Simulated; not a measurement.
# AlCu3: vibrations against volume

Aim: for AlCu3, derive Grüneisen parameters.

Method: DFT PBE, scalar-relativistic, plane waves, PAW.

4 further runs of the same task are left out: 4 set aside as unsound or not needed.

### 1 The system as given

Symmetry: Fm-3m, No. 225, cubic system. Conventional cell: a = 5.856 Å, b = 5.856 Å, c = 5.856 Å, α = 90.00°, β = 90.00°, γ = 90.00°. Around Al (site symmetry m-3m) lie 8 Cu at 2.54 Å. Cu (site symmetry m-3m) is surrounded by 8 Cu at 2.54 Å. Cu (site symmetry -43m) has 4 Al at 2.54 Å and 4 Cu at 2.54 Å as nearest neighbours.

Structure file:

```cif
data_structure
_symmetry_space_group_name_H-M 'Fm-3m'
_symmetry_Int_Tables_number 225
_cell_length_a 5.8556
_cell_length_b 5.8556
_cell_length_c 5.8556
_cell_angle_alpha 90.000
_cell_angle_beta 90.000
_cell_angle_gamma 90.000
_cell_volume 200.78
loop_
_atom_site_label
_atom_site_type_symbol
_atom_site_symmetry_multiplicity
_atom_site_Wyckoff_symbol
_atom_site_fract_x
_atom_site_fract_y
_atom_site_fract_z
_atom_site_occupancy
Al1 Al 4 a 0.00000 0.00000 0.00000 1
Cu1 Cu 4 b 0.50000 0.00000 0.00000 1
Cu2 Cu 8 c 0.25000 0.75000 0.75000 1
```

It goes back to an entry of the Materials Project, which need not be the stable form.

It is the result of an earlier relaxation at this level (volume 12.55 Å³/atom; gap on the mesh: none (metal)).

### 2 The cell at 0.98 of its volume

Contents of input.yaml:

```yaml
crystal:
  lattice:
    - [0.0, 2.9081563226, 2.9081563226]
    - [2.9081563226, 0.0, 2.9081563226]
    - [2.9081563226, 2.9081563226, 0.0]
  atoms:
    - { symbol: Al, position: [0.0, 0.0, 0.0] }
    - { symbol: Cu, position: [0.5, 0.5, 0.5] }
    - { symbol: Cu, position: [0.25, 0.25, 0.25] }
    - { symbol: Cu, position: [0.75, 0.75, 0.75] }
basis:
  ecutwfc: 420
kpoints:
  mp_grid: { grid: [12, 12, 12] }
hamiltonian:
  xc: pbe
scf:
  occupations: { method: fermi_dirac, width: 0.15 }
output:
  forces: true
  stress: true
  eigenvalues: true
```

Started as:

```bash
> dft run input.yaml --threads 1 --pin off --max-ram 3072MiB --backend cpu --events-out ev --progress --plain --runs-dir out
```

What it wrote (excerpt; [...] marks lines left out):

```text
Warning: RAYON_NUM_THREADS=1 ignored (pool sized by the plan → 1); use --threads N
[...]
Pseudopotentials: kind: paw
Pseudopotential: Al, paw, valence charge 3, recommended cutoff 420 eV (normal), Al.paw
Pseudopotential: Cu, paw, valence charge 19, recommended cutoff 420 eV (normal), Cu.paw
Functional definition: PBE
[...]
Crystal: 4 atoms, lattice volume = 49.191 Å³
Basis set: ecut = 420 eV, 941 PW (Γ), exchange–correlation on 60×60×60 points (8 copies of the dense FFT grid, shifted against one another)
Bands: 36, of which v1, the nominal top of the filled ones, is band 30 counted from 1 (29 counted from 0)
Symmetry: 48 space group operations
Space group: Fm-3m (ITA 225), of the structure as read, at distance tolerance 3.7e-5 Å
k-points: 72 of 1728
[...]
SCF iter   1: F=—  HF=-20413.733916 eV  |F-HF|=—  |Δ(HF+E_count)|=         —  Δρ=3.61e-3  dr2=4.94e-3  ethr=1.77e-3  ⟨swp⟩=5.2  Hψ=8810  notcnv=0  defer=2
[...]
SCF iter   7: F=-20413.733315 eV  HF=-20413.733315 eV  |F-HF|=3.25e-8  |Δ(HF+E_count)|=   3.34e-8  Δρ=8.29e-6  dr2=4.70e-8  ethr=1.67e-10  ⟨swp⟩=4.9  Hψ=10139  notcnv=0
[...]
SCF converged after 7 iterations
Free energy (F): -20413.733315 eV
[...]
E sigma→0 (E₀):  -20413.693984 eV
Entropy (-TS):   -0.078663 eV (-19.666 meV/atom)
Fermi energy:    15.069025 eV
[...]
--- Forces (eV/Å), atoms counted from 1 ---
  atom   1  Al    -0.00000000     0.00000000     0.00000000
  atom   2  Cu     0.00000000    -0.00000000    -0.00000000
  atom   3  Cu     0.00000000     0.00000000    -0.00000000
  atom   4  Cu     0.00000000     0.00000000    -0.00000000
[...]
--- Stress (GPa, compression-positive) ---
        2.802582       0.000000       0.000000
       -0.000000       2.802582      -0.000000
       -0.000000       0.000000       2.802582
  P = ⅓ Tr σ = 2.8026 GPa (28.026 kbar)
--- Band table (eV; the first three rows and the last of 72) ---
[...]
```

Wall time 4.8 s (1 thread of Intel Xeon at 2.70GHz, shared host); peak memory 0.41 GiB.

### 3 Changing settings: ecutwfc 800 eV, ecutrho_ratio 12, occupations.method methfessel_paxton, occupations.width 0.025

Changes to input.yaml since step 2:

```diff
@@ -11,3 +11,4 @@
 basis:
-  ecutwfc: 420
+  ecutwfc: "800 eV"
+  ecutrho_ratio: 12
 kpoints:
@@ -17,6 +18,6 @@
 scf:
-  occupations: { method: fermi_dirac, width: 0.15 }
+  occupations: { method: methfessel_paxton, width: 0.025 }
 output:
   forces: true
+  eigenvalues: true
   stress: true
-  eigenvalues: true
```

Started as:

```bash
> dft run input.yaml --threads 1 --pin off --max-ram 3072MiB --backend cpu --events-out ev --progress --plain --runs-dir out
```

What it wrote (excerpt; [...] marks lines left out):

```text
Warning: RAYON_NUM_THREADS=1 ignored (pool sized by the plan → 1); use --threads N
[...]
[... 4 set-up lines as earlier in the session ...]
[...]
Crystal: 4 atoms, lattice volume = 49.191 Å³
Basis set: ecut = 800 eV, 2565 PW (Γ), exchange–correlation on 144×144×144 points (8 copies of the dense FFT grid, shifted against one another)
Bands: 36, of which v1, the nominal top of the filled ones, is band 30 counted from 1 (29 counted from 0)
[... 2 set-up lines as earlier in the session ...]
k-points: 72 of 1728
[...]
SCF iter   1: F=—  HF=-20413.706626 eV  |F-HF|=—  |Δ(HF+E_count)|=         —  Δρ=4.21e-3  dr2=6.58e-3  ethr=1.77e-3  ⟨swp⟩=5.7  Hψ=9244  notcnv=0  defer=4
[...]
SCF converged after 6 iterations
Stability not checked: this state was not tested for a lower state beside it, because cold or Methfessel-Paxton smearing, or corrected tetrahedra, fill the levels in a way that the test cannot read (fill_not_monotonic; see scf.lower_state_search)
Free energy (F): -20413.705846 eV
[...]
E sigma→0 (E₀):  -20413.705858 eV
Entropy (-TS):   0.000049 eV (0.012 meV/atom)
Fermi energy:    14.979094 eV
[...]
--- Forces (eV/Å), atoms counted from 1 ---
  atom   1  Al    -0.00000000     0.00000000     0.00000000
  atom   2  Cu     0.00000000    -0.00000000    -0.00000000
  atom   3  Cu     0.00000000     0.00000000    -0.00000000
  atom   4  Cu     0.00000000     0.00000000     0.00000000
[...]
--- Stress (GPa, compression-positive) ---
        2.670716       0.000000      -0.000000
       -0.000000       2.670716       0.000000
       -0.000000      -0.000000       2.670716
  P = ⅓ Tr σ = 2.6707 GPa (26.707 kbar)
--- Band table (eV; the first three rows and the last of 72) ---
[...]
```

Wall time 26 s (1 thread of Intel Xeon at 2.70GHz, shared host); peak memory 0.83 GiB.

| run | ending | energy change | pressure (GPa) | gap (eV) | force (eV/Å) | cycles | time |
| --- | --- | --- | --- | --- | --- | --- | --- |
| step 2 | converged | 0 | 2.8 | 0.00 | 0.00 | 7 | 4.8 s |
| variant | converged | -3.0 meV/atom (σ→0) | 2.7 | 0.00 | 0.00 | 6 | 26 s |

Changing the cutoff, numerical grids and smearing moves the energy by -3.0 meV/atom (σ→0 values). More than one kind of setting changed, and this run alone doesn't tell their shares apart. Cost: 6 SCF cycles against 7, 26 s against 4.8 s.

### 4 Phonons at Γ at 0.98 V

Changes to input.yaml since step 2:

```diff
@@ -19,4 +19,5 @@
 output:
-  forces: true
-  stress: true
   eigenvalues: true
+phonons:
+  method: dfpt
+  eigenvectors: true
```

Started as:

```bash
> dft run input.yaml --threads 1 --pin off --max-ram 3072MiB --backend cpu --events-out ev --progress --plain --runs-dir out
```

What it wrote (excerpt; [...] marks lines left out):

```text
Warning: RAYON_NUM_THREADS=1 ignored (pool sized by the plan → 1); use --threads N
zone centre: on kpoints.mp_grid the ground state, and the responses unless they are solved on pairs of k-points, stand on 163 of the mesh's 1728 k-points, reduced under 8 symmetry operations, with k and −k counted as one. Each operation leaves every solved displacement unchanged or reverses it
[...]
[... 4 set-up lines as earlier in the session ...]
[...]
Crystal: 4 atoms, lattice volume = 49.191 Å³
Basis set: ecut = 420 eV, 941 PW (Γ), exchange–correlation on 60×60×60 points (8 copies of the dense FFT grid, shifted against one another)
Bands: 36, of which v1, the nominal top of the filled ones, is band 30 counted from 1 (29 counted from 0)
[...]
SCF iter  11: F=-20413.733315 eV  HF=-20413.733315 eV  |F-HF|=7.28e-12  |Δ(HF+E_count)|=  3.64e-12  Δρ=6.76e-8  dr2=1.82e-12  ethr=1.00e-12  ⟨swp⟩=5.1  Hψ=22552  notcnv=0
[...]
SCF converged after 11 iterations
Free energy (F): -20413.733315 eV
[...]
E sigma→0 (E₀):  -20413.693984 eV
Entropy (-TS):   -0.078663 eV (-19.666 meV/atom)
Fermi energy:    15.068997 eV
[...]
--- Band table (eV; the first three rows and the last of 163) ---
[...]
--- Phonons (Γ-DFPT): 3 representative perturbations + reference, on 163 of 1728 k-points (Σ response iterations 11) ---
  k mesh reduced under 8 symmetry operations, with k and −k counted as one. Each operation leaves every solved displacement unchanged or reverses it
  ASR residual: 2.011e-4 → 0.000e0 eV/Å²; symmetrization residual: 2.129e-6 eV/Å²
  ASR residual per site (eV/Å²): 1.30e-5 2.01e-4 2.01e-4 2.01e-4
  Γ frequencies (cm⁻¹): 0.00 0.00 0.00 160.29 160.29 160.29 190.41 190.41 190.41 290.30 290.30 290.30
  non-analytic LO–TO correction: not included (Born effective charges unavailable; polar crystals: no LO–TO splitting at Γ)
```

Run time: 99 s. Hardware: 1 thread of Intel Xeon at 2.70GHz, shared host; peak memory 1.2 GiB.

Optical levels at the zone centre, without the three acoustic modes (i: imaginary):

```
cm⁻¹   THz  modes
 160  4.81      3
 190  5.71      3
 290  8.70      3
```

### 5 The cell at 1.02 of its volume

Changes to input.yaml since step 4:

```diff
@@ -2,5 +2,5 @@
   lattice:
-    - [0.0, 2.9081563226, 2.9081563226]
-    - [2.9081563226, 0.0, 2.9081563226]
-    - [2.9081563226, 2.9081563226, 0.0]
+    - [0.0, 2.9471966365, 2.9471966365]
+    - [2.9471966365, 0.0, 2.9471966365]
+    - [2.9471966365, 2.9471966365, 0.0]
   atoms:
@@ -19,5 +19,4 @@
 output:
+  forces: true
+  stress: true
   eigenvalues: true
-phonons:
-  method: dfpt
-  eigenvectors: true
```

Started as:

```bash
> dft run input.yaml --threads 1 --pin off --max-ram 3072MiB --backend cpu --events-out ev --progress --plain --runs-dir out
```

What it wrote (excerpt; [...] marks lines left out):

```text
Warning: RAYON_NUM_THREADS=1 ignored (pool sized by the plan → 1); use --threads N
[...]
[... 4 set-up lines as earlier in the session ...]
[...]
Crystal: 4 atoms, lattice volume = 51.199 Å³
Basis set: ecut = 420 eV, 965 PW (Γ), exchange–correlation on 60×60×60 points (8 copies of the dense FFT grid, shifted against one another)
Bands: 36, of which v1, the nominal top of the filled ones, is band 30 counted from 1 (29 counted from 0)
[... 2 set-up lines as earlier in the session ...]
k-points: 72 of 1728
[...]
SCF iter   1: F=—  HF=-20413.734458 eV  |F-HF|=—  |Δ(HF+E_count)|=         —  Δρ=3.45e-3  dr2=4.97e-3  ethr=1.77e-3  ⟨swp⟩=5.1  Hψ=8871  notcnv=0  defer=1
[...]
SCF iter   7: F=-20413.733942 eV  HF=-20413.733942 eV  |F-HF|=3.35e-8  |Δ(HF+E_count)|=   6.85e-8  Δρ=7.14e-6  dr2=3.05e-8  ethr=1.67e-10  ⟨swp⟩=3.0  Hψ=9798  notcnv=0
[...]
SCF converged after 7 iterations
Free energy (F): -20413.733942 eV
[...]
E sigma→0 (E₀):  -20413.693365 eV
Entropy (-TS):   -0.081154 eV (-20.288 meV/atom)
Fermi energy:    14.318428 eV
[...]
--- Forces (eV/Å), atoms counted from 1 ---
  atom   1  Al    -0.00000000     0.00000000    -0.00000000
  atom   2  Cu     0.00000000    -0.00000000    -0.00000000
  atom   3  Cu    -0.00000000     0.00000000     0.00000000
  atom   4  Cu     0.00000000     0.00000000     0.00000000
[...]
--- Stress (GPa, compression-positive) ---
       -2.495732       0.000000      -0.000000
       -0.000000      -2.495732      -0.000000
        0.000000      -0.000000      -2.495732
  P = ⅓ Tr σ = -2.4957 GPa (-24.957 kbar)
--- Band table (eV; the first three rows and the last of 72) ---
[...]
```

Run time: 5.5 s. Hardware: 1 thread of Intel Xeon at 2.70GHz, shared host; peak memory 0.41 GiB.

### 6 Phonons at Γ at 1.02 V

Changes to input.yaml since step 5:

```diff
@@ -19,4 +19,5 @@
 output:
-  forces: true
-  stress: true
   eigenvalues: true
+phonons:
+  method: dfpt
+  eigenvectors: true
```

Started as:

```bash
> dft run input.yaml --threads 1 --pin off --max-ram 3072MiB --backend cpu --events-out ev --progress --plain --runs-dir out
```

What it wrote (excerpt; [...] marks lines left out):

```text
Warning: RAYON_NUM_THREADS=1 ignored (pool sized by the plan → 1); use --threads N
zone centre: on kpoints.mp_grid the ground state, and the responses unless they are solved on pairs of k-points, stand on 163 of the mesh's 1728 k-points, reduced under 8 symmetry operations, with k and −k counted as one. Each operation leaves every solved displacement unchanged or reverses it
[...]
[... 4 set-up lines as earlier in the session ...]
[...]
Crystal: 4 atoms, lattice volume = 51.199 Å³
Basis set: ecut = 420 eV, 965 PW (Γ), exchange–correlation on 60×60×60 points (8 copies of the dense FFT grid, shifted against one another)
Bands: 36, of which v1, the nominal top of the filled ones, is band 30 counted from 1 (29 counted from 0)
[...]
SCF iter  11: F=-20413.733942 eV  HF=-20413.733942 eV  |F-HF|=7.28e-12  |Δ(HF+E_count)|=    0.00e0  Δρ=5.22e-8  dr2=1.33e-12  ethr=1.00e-12  ⟨swp⟩=5.0  Hψ=24259  notcnv=0
[...]
SCF converged after 11 iterations
Free energy (F): -20413.733942 eV
[...]
E sigma→0 (E₀):  -20413.693365 eV
Entropy (-TS):   -0.081155 eV (-20.289 meV/atom)
Fermi energy:    14.318434 eV
[...]
--- Band table (eV; the first three rows and the last of 163) ---
[...]
--- Phonons (Γ-DFPT): 3 representative perturbations + reference, on 163 of 1728 k-points (Σ response iterations 11) ---
  k mesh reduced under 8 symmetry operations, with k and −k counted as one. Each operation leaves every solved displacement unchanged or reverses it
  ASR residual: 1.067e-4 → 0.000e0 eV/Å²; symmetrization residual: 4.171e-6 eV/Å²
  ASR residual per site (eV/Å²): 1.21e-6 1.07e-4 9.40e-5 9.40e-5
  Γ frequencies (cm⁻¹): 0.00 0.00 0.00 144.69 144.69 144.69 172.57 172.57 172.57 268.78 268.78 268.78
  non-analytic LO–TO correction: not included (Born effective charges unavailable; polar crystals: no LO–TO splitting at Γ)
```

It took 2.7 min on 1 thread of Intel Xeon at 2.70GHz, shared host; peak memory 1.2 GiB.

Optical levels at the zone centre, without the three acoustic modes (i: imaginary):

```csv
cm⁻¹,meV,modes
145,17.9,3
173,21.4,3
269,33.3,3
```

### 7 How the modes move with volume

γ = −d ln ν / d ln V from the cells at 0.98 and 1.02 of the volume, modes matched by rank (crossings can mismatch them); frequencies in cm⁻¹:

```
0.98 V    V  1.02 V     γ
   160  152     145  2.56
   190  181     173  2.46
   290  279     269  1.93
```

The strained cells stand under 2.80 and -2.50 GPa, so B = −dP/d ln V ≈ 132 GPa.

### 8 What came out

```
                                                                                                                         quantity                    value
                                                                                                     optical modes at Γ at 0.98 V          160 to 290 cm⁻¹
                                                                                                     optical modes at Γ at 1.02 V          145 to 269 cm⁻¹
                                                                                              bulk modulus from the two pressures                  132 GPa
                                                                                                        mode Grüneisen parameters  1.93 to 2.56, mean 2.31
step 3, run with ecutwfc 800 eV, ecutrho_ratio 12, occupations.method methfessel_paxton, occupations.width 0.025 (against step 2)            -3.0 meV/atom
```

All real modes stiffen on compression; these are zone-centre modes alone. In a metal such response values depend on mesh and smearing, which were not converged here.
